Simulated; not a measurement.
Input of a run:

Contents of input.yaml:

```yaml
crystal:
  lattice:
    - [2.9194, 0.0, 0.0]
    - [-1.4597, 2.5282745638, 0.0]
    - [0.0, 0.0, 4.713]
  atoms:
    - { symbol: Ti, position: [0.3333333333, 0.6666666667, 0.72126] }
    - { symbol: Ti, position: [0.6666666667, 0.3333333333, 0.27874] }
    - { symbol: O, position: [0.0, 0.0, 0.0] }
kpoints:
  mp_grid: { grid: [10, 10, 6] }
scf:
  occupations: { method: fermi_dirac, width: 0.05 }
hamiltonian:
  xc: pbesol
  pseudopotentials: { kind: all_electron, lapw: { basis_error: 0.002 } }
output: {}
phonons:
  method: fd
  supercell: [1, 1, 1]
```

Potentials or basis: all-electron LAPW, scalar-relativistic.

Launch:

```bash
$ dft run input.yaml --threads 2 --pin off --max-ram 8192MiB --backend cpu --events-out ev --progress --plain --runs-dir out
```

Question: What does it give for the highest phonon frequency at Γ?

Answer: 503 cm⁻¹.

Question: Predict the band gap on the k mesh.

Answer: None (metal or under the smearing width).

Question: Estimate the largest force.

Answer: 1.331 eV/Å.

Phonon frequencies in cm⁻¹ (negative: imaginary):
| q point | frequencies |
| --- | --- |
| (0.000, 0.000, 0.000) | 0 0 0 171 171 355 397 397 503 |

Caveat: a metal's response needs a denser mesh; semilocal functionals often make such compounds metallic where correlation or magnetic order opens a gap, which also shifts bond lengths; forces of over 1 eV/Å show positions far from the minimum, so gaps and moduli don't describe the material at rest.

The PBEsol phonon run behind this needed 2.5 min of wall time on 2 threads of Arm Neoverse V1, with a peak memory of 0.64 GiB. The host was shared, and the program was a development build.
